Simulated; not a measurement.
# Sn3P4 under changes of volume

One of the cells (27.059 Å³/atom); the others are scaled copies at fixed shape and fractional positions:

```
Sn P
1.0
     3.51824   -2.55825    0.00000
     3.51824    2.55825    0.00000
    -2.76599    0.00000   10.52249
Sn P
3 4
Direct
  0.80083 0.78725 0.37195
  0.21275 0.19917 0.62805
  0.04830 0.95170 0.00000
  0.47755 0.96249 0.85444
  0.60562 0.59805 0.68910
  0.40195 0.39438 0.31090
  0.03751 0.52245 0.14556
```

The cell comes from a database or a generator and needn't be the stable form of this composition.

| Quantity | Value |
| --- | --- |
| Program | unnamed code |
| Functional | PBE |
| Potentials or basis | built-in PAW |
| Cutoff | 420 eV (not typed: the program's choice for these potentials) |
| k mesh | 7 × 7 × 3 |
| Occupations | fermi-dirac, width 0.05 eV |
| Spin | no spin polarisation |

| volume (Å³/atom) | energy over the lowest point (meV/atom) | pressure (GPa) | largest force (eV/Å) |
| --- | --- | --- | --- |
| 25.436 | 17.59 | 3.6 | 0.537 |
| 25.977 | ? | ? | ? |
| 26.518 | 2.07 | 1.1 | 0.226 |
| 27.059 | 0.00 | 0.1 | 0.134 |
| 27.601 | 1.22 | -0.8 | 0.174 |
| 28.142 | 5.42 | -1.7 | 0.260 |
| 28.683 | 12.29 | -2.4 | 0.366 |

**Question.** What does the run at 25.977 Å³/atom give?

**Answer.** Energy over the lowest point 7.80 meV/atom; pressure 2.3 GPa; largest force 0.372 eV/Å.

Worked out: A Birch-Murnaghan fit of order 3 (a polynomial in V^(-2/3)) to the other rows has its minimum at 27.12 Å³/atom with B0 = V·E''(V) = 48 GPa and B' = 4.2 at fixed shape and positions, which overstates the stiffness. It gives 7.80 meV/atom at 25.977 Å³/atom, against the run's 7.80, and -dE/dV = 2.3 GPa, against 2.3.

Energies are extrapolated to zero smearing.

Cost: 7 timed runs behind this (PBE single point; inputs of 7 atoms) took 8 to 12 s of wall time each (median 11 s), on 4 threads of Arm Neoverse V1. Launch command: `dft run input.yaml --threads 4 --pin off --max-ram 10240MiB --backend cpu --events-out ev --progress --plain --runs-dir out`. The hosts were shared, so the times are rough. The program was a development build.
